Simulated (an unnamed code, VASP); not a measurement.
# InAs in two plane-wave programs, part 2 of 3

Wanted: the spread between two codes on one cell, functional and k mesh. The cell is taken from a series of runs on this material, whose earlier steps may have relaxed, scaled, displaced or heated it; both programs get it as it stands.

VASP 6.6.1 and the unnamed code.

So far: The structure; the unnamed code: zone-centre phonons, PBEsol.

### 3. VASP: zone-centre phonons, PBEsol

Level of this step: PBEsol; plane waves and PAW (As, In_d) (VASP).

The same cell, functional, mesh and smearing now go to VASP, with its own data sets.

Lines of VASP's logs that name or quote its potential files are left out.

Contents of INCAR:

```
SYSTEM = InAs
PREC = Accurate
ENCUT = 500
EDIFF = 1E-08
NELM = 120
ISMEAR = 0
SIGMA = 0.015
LREAL = .FALSE.
ALGO = Normal
GGA = PS
NBANDS = 15
LORBIT = 11
LWAVE = .FALSE.
LCHARG = .FALSE.
ISIF = 2
ISYM = 2
IBRION = 8
LASPH = .TRUE.
GGA_COMPAT = .FALSE.
EFERMI = MIDGAP
KPAR = 2
```

Contents of POSCAR:

```
InAs
1.0
    0.0000000000      3.0893817935      2.9219191090
    3.0893817935      0.0000000000      2.9219191090
    3.0893817935      3.0893817935      0.0000000000
As In
1 1
Direct
    0.7499960404      0.7499960404      0.7499769252
    0.9999960404      0.9999960404      0.9999769252
```

Contents of KPOINTS:

```
Points of the shifted mesh
1728
Reciprocal
 0.0416666667  0.0416666667  0.0416666667 1
 0.0416666667  0.0416666667  0.1250000000 1
 0.0416666667  0.0416666667  0.2083333333 1
 0.0416666667  0.0416666667  0.2916666667 1
 0.0416666667  0.0416666667  0.3750000000 1
 0.0416666667  0.0416666667  0.4583333333 1
 0.0416666667  0.0416666667  0.5416666667 1
 0.0416666667  0.0416666667  0.6250000000 1
 0.0416666667  0.0416666667  0.7083333333 1
 0.0416666667  0.0416666667  0.7916666667 1
 0.0416666667  0.0416666667  0.8750000000 1
 0.0416666667  0.0416666667  0.9583333333 1
 0.0416666667  0.1250000000  0.0416666667 1
 0.0416666667  0.1250000000  0.1250000000 1
 0.0416666667  0.1250000000  0.2083333333 1
 0.0416666667  0.1250000000  0.2916666667 1
 0.0416666667  0.1250000000  0.3750000000 1
 0.0416666667  0.1250000000  0.4583333333 1
 0.0416666667  0.1250000000  0.5416666667 1
 0.0416666667  0.1250000000  0.6250000000 1
 0.0416666667  0.1250000000  0.7083333333 1
 0.0416666667  0.1250000000  0.7916666667 1
 0.0416666667  0.1250000000  0.8750000000 1
 0.0416666667  0.1250000000  0.9583333333 1
 0.0416666667  0.2083333333  0.0416666667 1
 0.0416666667  0.2083333333  0.1250000000 1
 0.0416666667  0.2083333333  0.2083333333 1
 0.0416666667  0.2083333333  0.2916666667 1
 0.0416666667  0.2083333333  0.3750000000 1
 0.0416666667  0.2083333333  0.4583333333 1
 0.0416666667  0.2083333333  0.5416666667 1
 0.0416666667  0.2083333333  0.6250000000 1
 0.0416666667  0.2083333333  0.7083333333 1
 0.0416666667  0.2083333333  0.7916666667 1
 0.0416666667  0.2083333333  0.8750000000 1
 0.0416666667  0.2083333333  0.9583333333 1
 0.0416666667  0.2916666667  0.0416666667 1
 0.0416666667  0.2916666667  0.1250000000 1
 0.0416666667  0.2916666667  0.2083333333 1
 0.0416666667  0.2916666667  0.2916666667 1
 0.0416666667  0.2916666667  0.3750000000 1
 0.0416666667  0.2916666667  0.4583333333 1
 0.0416666667  0.2916666667  0.5416666667 1
 0.0416666667  0.2916666667  0.6250000000 1
 0.0416666667  0.2916666667  0.7083333333 1
 0.0416666667  0.2916666667  0.7916666667 1
 0.0416666667  0.2916666667  0.8750000000 1
 0.0416666667  0.2916666667  0.9583333333 1
 0.0416666667  0.3750000000  0.0416666667 1
 0.0416666667  0.3750000000  0.1250000000 1
 0.0416666667  0.3750000000  0.2083333333 1
 0.0416666667  0.3750000000  0.2916666667 1
 0.0416666667  0.3750000000  0.3750000000 1
 0.0416666667  0.3750000000  0.4583333333 1
 0.0416666667  0.3750000000  0.5416666667 1
 0.0416666667  0.3750000000  0.6250000000 1
 0.0416666667  0.3750000000  0.7083333333 1
 0.0416666667  0.3750000000  0.7916666667 1
 0.0416666667  0.3750000000  0.8750000000 1
 0.0416666667  0.3750000000  0.9583333333 1
 0.0416666667  0.4583333333  0.0416666667 1
 0.0416666667  0.4583333333  0.1250000000 1
 0.0416666667  0.4583333333  0.2083333333 1
 0.0416666667  0.4583333333  0.2916666667 1
 0.0416666667  0.4583333333  0.3750000000 1
 0.0416666667  0.4583333333  0.4583333333 1
 0.0416666667  0.4583333333  0.5416666667 1
 0.0416666667  0.4583333333  0.6250000000 1
 0.0416666667  0.4583333333  0.7083333333 1
 0.0416666667  0.4583333333  0.7916666667 1
 0.0416666667  0.4583333333  0.8750000000 1
 0.0416666667  0.4583333333  0.9583333333 1
 0.0416666667  0.5416666667  0.0416666667 1
 0.0416666667  0.5416666667  0.1250000000 1
 0.0416666667  0.5416666667  0.2083333333 1
 0.0416666667  0.5416666667  0.2916666667 1
 0.0416666667  0.5416666667  0.3750000000 1
 0.0416666667  0.5416666667  0.4583333333 1
 0.0416666667  0.5416666667  0.5416666667 1
 0.0416666667  0.5416666667  0.6250000000 1
 0.0416666667  0.5416666667  0.7083333333 1
 0.0416666667  0.5416666667  0.7916666667 1
 0.0416666667  0.5416666667  0.8750000000 1
 0.0416666667  0.5416666667  0.9583333333 1
 0.0416666667  0.6250000000  0.0416666667 1
 0.0416666667  0.6250000000  0.1250000000 1
 0.0416666667  0.6250000000  0.2083333333 1
 0.0416666667  0.6250000000  0.2916666667 1
 0.0416666667  0.6250000000  0.3750000000 1
 0.0416666667  0.6250000000  0.4583333333 1
 0.0416666667  0.6250000000  0.5416666667 1
 0.0416666667  0.6250000000  0.6250000000 1
 0.0416666667  0.6250000000  0.7083333333 1
 0.0416666667  0.6250000000  0.7916666667 1
 0.0416666667  0.6250000000  0.8750000000 1
 0.0416666667  0.6250000000  0.9583333333 1
 0.0416666667  0.7083333333  0.0416666667 1
 0.0416666667  0.7083333333  0.1250000000 1
 0.0416666667  0.7083333333  0.2083333333 1
 0.0416666667  0.7083333333  0.2916666667 1
 0.0416666667  0.7083333333  0.3750000000 1
 0.0416666667  0.7083333333  0.4583333333 1
 0.0416666667  0.7083333333  0.5416666667 1
 0.0416666667  0.7083333333  0.6250000000 1
 0.0416666667  0.7083333333  0.7083333333 1
 0.0416666667  0.7083333333  0.7916666667 1
 0.0416666667  0.7083333333  0.8750000000 1
 0.0416666667  0.7083333333  0.9583333333 1
 0.0416666667  0.7916666667  0.0416666667 1
 0.0416666667  0.7916666667  0.1250000000 1
 0.0416666667  0.7916666667  0.2083333333 1
 0.0416666667  0.7916666667  0.2916666667 1
[... 1390 lines left out ...]
 0.8750000000  0.4583333333  0.1250000000 1
 0.8750000000  0.4583333333  0.2083333333 1
 0.8750000000  0.4583333333  0.2916666667 1
 0.8750000000  0.4583333333  0.3750000000 1
 0.8750000000  0.4583333333  0.4583333333 1
 0.8750000000  0.4583333333  0.5416666667 1
 0.8750000000  0.4583333333  0.6250000000 1
 0.8750000000  0.4583333333  0.7083333333 1
 0.8750000000  0.4583333333  0.7916666667 1
 0.8750000000  0.4583333333  0.8750000000 1
 0.8750000000  0.4583333333  0.9583333333 1
 0.8750000000  0.5416666667  0.0416666667 1
 0.8750000000  0.5416666667  0.1250000000 1
 0.8750000000  0.5416666667  0.2083333333 1
 0.8750000000  0.5416666667  0.2916666667 1
 0.8750000000  0.5416666667  0.3750000000 1
 0.8750000000  0.5416666667  0.4583333333 1
 0.8750000000  0.5416666667  0.5416666667 1
 0.8750000000  0.5416666667  0.6250000000 1
 0.8750000000  0.5416666667  0.7083333333 1
 0.8750000000  0.5416666667  0.7916666667 1
 0.8750000000  0.5416666667  0.8750000000 1
 0.8750000000  0.5416666667  0.9583333333 1
 0.8750000000  0.6250000000  0.0416666667 1
 0.8750000000  0.6250000000  0.1250000000 1
 0.8750000000  0.6250000000  0.2083333333 1
 0.8750000000  0.6250000000  0.2916666667 1
 0.8750000000  0.6250000000  0.3750000000 1
 0.8750000000  0.6250000000  0.4583333333 1
 0.8750000000  0.6250000000  0.5416666667 1
 0.8750000000  0.6250000000  0.6250000000 1
 0.8750000000  0.6250000000  0.7083333333 1
 0.8750000000  0.6250000000  0.7916666667 1
 0.8750000000  0.6250000000  0.8750000000 1
 0.8750000000  0.6250000000  0.9583333333 1
 0.8750000000  0.7083333333  0.0416666667 1
 0.8750000000  0.7083333333  0.1250000000 1
 0.8750000000  0.7083333333  0.2083333333 1
 0.8750000000  0.7083333333  0.2916666667 1
 0.8750000000  0.7083333333  0.3750000000 1
 0.8750000000  0.7083333333  0.4583333333 1
 0.8750000000  0.7083333333  0.5416666667 1
 0.8750000000  0.7083333333  0.6250000000 1
 0.8750000000  0.7083333333  0.7083333333 1
 0.8750000000  0.7083333333  0.7916666667 1
 0.8750000000  0.7083333333  0.8750000000 1
 0.8750000000  0.7083333333  0.9583333333 1
 0.8750000000  0.7916666667  0.0416666667 1
 0.8750000000  0.7916666667  0.1250000000 1
 0.8750000000  0.7916666667  0.2083333333 1
 0.8750000000  0.7916666667  0.2916666667 1
 0.8750000000  0.7916666667  0.3750000000 1
 0.8750000000  0.7916666667  0.4583333333 1
 0.8750000000  0.7916666667  0.5416666667 1
 0.8750000000  0.7916666667  0.6250000000 1
 0.8750000000  0.7916666667  0.7083333333 1
 0.8750000000  0.7916666667  0.7916666667 1
 0.8750000000  0.7916666667  0.8750000000 1
 0.8750000000  0.7916666667  0.9583333333 1
 0.8750000000  0.8750000000  0.0416666667 1
 0.8750000000  0.8750000000  0.1250000000 1
 0.8750000000  0.8750000000  0.2083333333 1
 0.8750000000  0.8750000000  0.2916666667 1
 0.8750000000  0.8750000000  0.3750000000 1
 0.8750000000  0.8750000000  0.4583333333 1
 0.8750000000  0.8750000000  0.5416666667 1
 0.8750000000  0.8750000000  0.6250000000 1
 0.8750000000  0.8750000000  0.7083333333 1
 0.8750000000  0.8750000000  0.7916666667 1
 0.8750000000  0.8750000000  0.8750000000 1
 0.8750000000  0.8750000000  0.9583333333 1
 0.8750000000  0.9583333333  0.0416666667 1
 0.8750000000  0.9583333333  0.1250000000 1
 0.8750000000  0.9583333333  0.2083333333 1
 0.8750000000  0.9583333333  0.2916666667 1
 0.8750000000  0.9583333333  0.3750000000 1
 0.8750000000  0.9583333333  0.4583333333 1
 0.8750000000  0.9583333333  0.5416666667 1
 0.8750000000  0.9583333333  0.6250000000 1
 0.8750000000  0.9583333333  0.7083333333 1
 0.8750000000  0.9583333333  0.7916666667 1
 0.8750000000  0.9583333333  0.8750000000 1
 0.8750000000  0.9583333333  0.9583333333 1
 0.9583333333  0.0416666667  0.0416666667 1
 0.9583333333  0.0416666667  0.1250000000 1
 0.9583333333  0.0416666667  0.2083333333 1
 0.9583333333  0.0416666667  0.2916666667 1
 0.9583333333  0.0416666667  0.3750000000 1
 0.9583333333  0.0416666667  0.4583333333 1
 0.9583333333  0.0416666667  0.5416666667 1
 0.9583333333  0.0416666667  0.6250000000 1
 0.9583333333  0.0416666667  0.7083333333 1
 0.9583333333  0.0416666667  0.7916666667 1
 0.9583333333  0.0416666667  0.8750000000 1
 0.9583333333  0.0416666667  0.9583333333 1
 0.9583333333  0.1250000000  0.0416666667 1
 0.9583333333  0.1250000000  0.1250000000 1
 0.9583333333  0.1250000000  0.2083333333 1
 0.9583333333  0.1250000000  0.2916666667 1
 0.9583333333  0.1250000000  0.3750000000 1
 0.9583333333  0.1250000000  0.4583333333 1
 0.9583333333  0.1250000000  0.5416666667 1
 0.9583333333  0.1250000000  0.6250000000 1
 0.9583333333  0.1250000000  0.7083333333 1
 0.9583333333  0.1250000000  0.7916666667 1
 0.9583333333  0.1250000000  0.8750000000 1
 0.9583333333  0.1250000000  0.9583333333 1
 0.9583333333  0.2083333333  0.0416666667 1
 0.9583333333  0.2083333333  0.1250000000 1
 0.9583333333  0.2083333333  0.2083333333 1
 0.9583333333  0.2083333333  0.2916666667 1
 0.9583333333  0.2083333333  0.3750000000 1
 0.9583333333  0.2083333333  0.4583333333 1
 0.9583333333  0.2083333333  0.5416666667 1
 0.9583333333  0.2083333333  0.6250000000 1
 0.9583333333  0.2083333333  0.7083333333 1
 0.9583333333  0.2083333333  0.7916666667 1
 0.9583333333  0.2083333333  0.8750000000 1
 0.9583333333  0.2083333333  0.9583333333 1
 0.9583333333  0.2916666667  0.0416666667 1
 0.9583333333  0.2916666667  0.1250000000 1
 0.9583333333  0.2916666667  0.2083333333 1
 0.9583333333  0.2916666667  0.2916666667 1
 0.9583333333  0.2916666667  0.3750000000 1
 0.9583333333  0.2916666667  0.4583333333 1
 0.9583333333  0.2916666667  0.5416666667 1
 0.9583333333  0.2916666667  0.6250000000 1
 0.9583333333  0.2916666667  0.7083333333 1
 0.9583333333  0.2916666667  0.7916666667 1
 0.9583333333  0.2916666667  0.8750000000 1
 0.9583333333  0.2916666667  0.9583333333 1
 0.9583333333  0.3750000000  0.0416666667 1
 0.9583333333  0.3750000000  0.1250000000 1
 0.9583333333  0.3750000000  0.2083333333 1
 0.9583333333  0.3750000000  0.2916666667 1
 0.9583333333  0.3750000000  0.3750000000 1
 0.9583333333  0.3750000000  0.4583333333 1
 0.9583333333  0.3750000000  0.5416666667 1
 0.9583333333  0.3750000000  0.6250000000 1
 0.9583333333  0.3750000000  0.7083333333 1
 0.9583333333  0.3750000000  0.7916666667 1
 0.9583333333  0.3750000000  0.8750000000 1
 0.9583333333  0.3750000000  0.9583333333 1
 0.9583333333  0.4583333333  0.0416666667 1
 0.9583333333  0.4583333333  0.1250000000 1
 0.9583333333  0.4583333333  0.2083333333 1
 0.9583333333  0.4583333333  0.2916666667 1
 0.9583333333  0.4583333333  0.3750000000 1
 0.9583333333  0.4583333333  0.4583333333 1
 0.9583333333  0.4583333333  0.5416666667 1
 0.9583333333  0.4583333333  0.6250000000 1
 0.9583333333  0.4583333333  0.7083333333 1
 0.9583333333  0.4583333333  0.7916666667 1
 0.9583333333  0.4583333333  0.8750000000 1
 0.9583333333  0.4583333333  0.9583333333 1
 0.9583333333  0.5416666667  0.0416666667 1
 0.9583333333  0.5416666667  0.1250000000 1
 0.9583333333  0.5416666667  0.2083333333 1
 0.9583333333  0.5416666667  0.2916666667 1
 0.9583333333  0.5416666667  0.3750000000 1
 0.9583333333  0.5416666667  0.4583333333 1
 0.9583333333  0.5416666667  0.5416666667 1
 0.9583333333  0.5416666667  0.6250000000 1
 0.9583333333  0.5416666667  0.7083333333 1
 0.9583333333  0.5416666667  0.7916666667 1
 0.9583333333  0.5416666667  0.8750000000 1
 0.9583333333  0.5416666667  0.9583333333 1
 0.9583333333  0.6250000000  0.0416666667 1
 0.9583333333  0.6250000000  0.1250000000 1
 0.9583333333  0.6250000000  0.2083333333 1
 0.9583333333  0.6250000000  0.2916666667 1
 0.9583333333  0.6250000000  0.3750000000 1
 0.9583333333  0.6250000000  0.4583333333 1
 0.9583333333  0.6250000000  0.5416666667 1
 0.9583333333  0.6250000000  0.6250000000 1
 0.9583333333  0.6250000000  0.7083333333 1
 0.9583333333  0.6250000000  0.7916666667 1
 0.9583333333  0.6250000000  0.8750000000 1
 0.9583333333  0.6250000000  0.9583333333 1
 0.9583333333  0.7083333333  0.0416666667 1
 0.9583333333  0.7083333333  0.1250000000 1
 0.9583333333  0.7083333333  0.2083333333 1
 0.9583333333  0.7083333333  0.2916666667 1
 0.9583333333  0.7083333333  0.3750000000 1
 0.9583333333  0.7083333333  0.4583333333 1
 0.9583333333  0.7083333333  0.5416666667 1
 0.9583333333  0.7083333333  0.6250000000 1
 0.9583333333  0.7083333333  0.7083333333 1
 0.9583333333  0.7083333333  0.7916666667 1
 0.9583333333  0.7083333333  0.8750000000 1
 0.9583333333  0.7083333333  0.9583333333 1
 0.9583333333  0.7916666667  0.0416666667 1
 0.9583333333  0.7916666667  0.1250000000 1
 0.9583333333  0.7916666667  0.2083333333 1
 0.9583333333  0.7916666667  0.2916666667 1
 0.9583333333  0.7916666667  0.3750000000 1
 0.9583333333  0.7916666667  0.4583333333 1
 0.9583333333  0.7916666667  0.5416666667 1
 0.9583333333  0.7916666667  0.6250000000 1
 0.9583333333  0.7916666667  0.7083333333 1
 0.9583333333  0.7916666667  0.7916666667 1
 0.9583333333  0.7916666667  0.8750000000 1
 0.9583333333  0.7916666667  0.9583333333 1
 0.9583333333  0.8750000000  0.0416666667 1
 0.9583333333  0.8750000000  0.1250000000 1
 0.9583333333  0.8750000000  0.2083333333 1
 0.9583333333  0.8750000000  0.2916666667 1
 0.9583333333  0.8750000000  0.3750000000 1
 0.9583333333  0.8750000000  0.4583333333 1
 0.9583333333  0.8750000000  0.5416666667 1
 0.9583333333  0.8750000000  0.6250000000 1
 0.9583333333  0.8750000000  0.7083333333 1
 0.9583333333  0.8750000000  0.7916666667 1
 0.9583333333  0.8750000000  0.8750000000 1
 0.9583333333  0.8750000000  0.9583333333 1
 0.9583333333  0.9583333333  0.0416666667 1
 0.9583333333  0.9583333333  0.1250000000 1
 0.9583333333  0.9583333333  0.2083333333 1
 0.9583333333  0.9583333333  0.2916666667 1
 0.9583333333  0.9583333333  0.3750000000 1
 0.9583333333  0.9583333333  0.4583333333 1
 0.9583333333  0.9583333333  0.5416666667 1
 0.9583333333  0.9583333333  0.6250000000 1
 0.9583333333  0.9583333333  0.7083333333 1
 0.9583333333  0.9583333333  0.7916666667 1
 0.9583333333  0.9583333333  0.8750000000 1
 0.9583333333  0.9583333333  0.9583333333 1
```

The projector-augmented-wave data sets are As and In_d (PBE family, release 64).

Run with:

```sh
> mpirun -np 2 vasp_std
```

The log of the run:

```text
[banner, memory and clock lines left out]
running    2 mpi-ranks, on    1 nodes
[...]
|                                                                             |
|               ----> ADVICE to this user running VASP <----                  |
|                                                                             |
|     You enforced a specific xc type in the INCAR file but a different       |
|     [... a line on the potential file left out ...]
|     I HOPE YOU KNOW WHAT YOU ARE DOING!                                     |
|                                                                             |

 LDA part: xc-table for (Slater+PW92), standard interpolation
 POSCAR, INCAR and KPOINTS ok, starting setup
[...]
entering main loop
       N       E                     dE             d eps       ncg     rms          rms(c)
DAV:   1     0.111118254430E+03    0.11112E+03   -0.81949E+03 52046   0.125E+03
DAV:   2    -0.113251068034E+01   -0.11225E+03   -0.10798E+03 56215   0.299E+02
DAV:   3    -0.857640973330E+01   -0.74439E+01   -0.74011E+01 66694   0.783E+01
DAV:   4    -0.876472683199E+01   -0.18832E+00   -0.18826E+00 63724   0.139E+01
[...]
DAV:  14    -0.847790852553E+01    0.61164E-07   -0.62675E-08 63035   0.250E-03    0.148E-03
DAV:  15    -0.847790857608E+01   -0.50547E-07   -0.28397E-09 48264   0.798E-04    0.477E-04
DAV:  16    -0.847790858444E+01   -0.83589E-08   -0.16405E-09 34740   0.386E-04
   1 F= -.84779086E+01 E0= -.84779086E+01  d E =-.553167E-59
 Linear response reoptimize wavefunctions to high precision
DAV:   1    -0.847790858751E+01   -0.30695E-08   -0.10694E-09 51225   0.240E-04
DAV:   2    -0.847790858751E+01    0.45475E-12   -0.10905E-10 30050   0.104E-04
 Linear response DOF=           4
 Linear response progress:
  Degree of freedom:   1/  4
 RE_READ_KPOINTS: the total number of non zero k-points in the full Brillouine z
 one has changed        3456        6912
 trying to continue but this does not look good at all
       N       E                     dE             d eps       ncg     rms          rms(c)
RMM:   1    -0.469391916343E-01   -0.46939E-01    0.63921E-02106817   0.155E+00
RMM:   2    -0.443682807652E-01    0.25709E-02    0.15273E-03 81065   0.577E-01    0.109E-01
RMM:   3    -0.450886171974E-01   -0.72034E-03   -0.18666E-03 95784   0.241E-01    0.476E-02
RMM:   4    -0.453036176176E-01   -0.21500E-03   -0.14671E-04 97100   0.800E-02    0.115E-02
[...]
RMM:   9    -0.453291651194E-01   -0.58384E-06   -0.87269E-09100883   0.414E-04    0.871E-05
RMM:  10    -0.453292096867E-01   -0.44567E-07    0.45656E-08109525   0.156E-04    0.686E-05
RMM:  11    -0.453292119653E-01   -0.22786E-08   -0.31517E-08103038   0.581E-05    0.120E-05
 first order change of Fermi-energy   0.29101E+00
 force on displaced ion       1 direction 1 :  -7.615  -0.000   0.000
 Linear response progress:
  Degree of freedom:   2/  4
 RE_READ_KPOINTS: the total number of non zero k-points in the full Brillouine z
 one has changed        3456        6912
 trying to continue but this does not look good at all
       N       E                     dE             d eps       ncg     rms          rms(c)
RMM:   1    -0.462905404120E-01   -0.46291E-01    0.65304E-02107243   0.150E+00
RMM:   2    -0.443120309196E-01    0.19785E-02    0.10405E-03 81599   0.551E-01    0.101E-01
RMM:   3    -0.449264541815E-01   -0.61442E-03   -0.17518E-03 95528   0.227E-01    0.449E-02
RMM:   4    -0.451158169542E-01   -0.18936E-03   -0.13053E-04 96385   0.759E-02    0.109E-02
[...]
RMM:   9    -0.451445087356E-01   -0.51858E-06   -0.69542E-09103492   0.345E-04    0.982E-05
RMM:  10    -0.451445788874E-01   -0.70152E-07    0.52970E-08109073   0.131E-04    0.492E-05
RMM:  11    -0.451445744791E-01    0.44083E-08   -0.38021E-08102771   0.496E-05    0.111E-05
 first order change of Fermi-energy  -0.63169E+00
 force on displaced ion       1 direction 3 :   0.000   0.000  -7.281
 Linear response progress:
  Degree of freedom:   3/  4
 RE_READ_KPOINTS: the total number of non zero k-points in the full Brillouine z
 one has changed        3456        6912
 trying to continue but this does not look good at all
       N       E                     dE             d eps       ncg     rms          rms(c)
RMM:   1    -0.233488370736E+00   -0.23349E+00   -0.97348E-02 70009   0.485E+00
RMM:   2    -0.235946314479E+00   -0.24579E-02   -0.13212E-02 88358   0.103E+00    0.782E-02
RMM:   3    -0.235881105069E+00    0.65209E-04   -0.15360E-03 95869   0.320E-01    0.393E-02
RMM:   4    -0.235674515085E+00    0.20659E-03   -0.14519E-04 98386   0.107E-01    0.209E-02
[...]
RMM:  12    -0.235629178696E+00   -0.23311E-07    0.14177E-07105003   0.744E-05    0.155E-05
RMM:  13    -0.235629194967E+00   -0.16271E-07    0.74643E-08112546   0.402E-05    0.687E-06
RMM:  14    -0.235629204282E+00   -0.93152E-08    0.34550E-08 97330   0.218E-05    0.796E-06
 first order change of Fermi-energy  -0.29106E+00
 force on displaced ion       2 direction 1 :  -7.621   0.000   0.000
 Linear response progress:
  Degree of freedom:   4/  4
 RE_READ_KPOINTS: the total number of non zero k-points in the full Brillouine z
 one has changed        3456        6912
 trying to continue but this does not look good at all
       N       E                     dE             d eps       ncg     rms          rms(c)
RMM:   1    -0.233105509966E+00   -0.23311E+00   -0.89631E-02 69988   0.491E+00
RMM:   2    -0.235673169087E+00   -0.25677E-02   -0.12873E-02 88066   0.102E+00    0.747E-02
RMM:   3    -0.235585308858E+00    0.87860E-04   -0.14912E-03 96027   0.314E-01    0.365E-02
RMM:   4    -0.235359384766E+00    0.22592E-03   -0.13342E-04 97923   0.103E-01    0.195E-02
[...]
RMM:  11    -0.235293031855E+00    0.67503E-07    0.14477E-07112370   0.121E-04    0.102E-05
RMM:  12    -0.235293062658E+00   -0.30803E-07    0.69848E-08103751   0.633E-05    0.147E-05
RMM:  13    -0.235293069473E+00   -0.68148E-08    0.38231E-08113988   0.335E-05    0.608E-06
 first order change of Fermi-energy   0.63170E+00
 force on displaced ion       2 direction 3 :   0.000   0.000  -7.266
 Linear response finished
```

(Continued in part 3 of 3.)

[Lines on the potential files, build, host, timing and source positions are cut from VASP's logs without a mark.]

[Logs are printed without paths, hosts, clocks, repeated set-up lines and the standing remarks that a program may print on its own settings, such as how far it seeks lower states.]

[Hosts, paths, dates, database ids (printed as entryN), source tags and the programs' standing remarks are cut or masked in the printed files.]

[VASP runs that did not converge can be left out without a line of their own.]
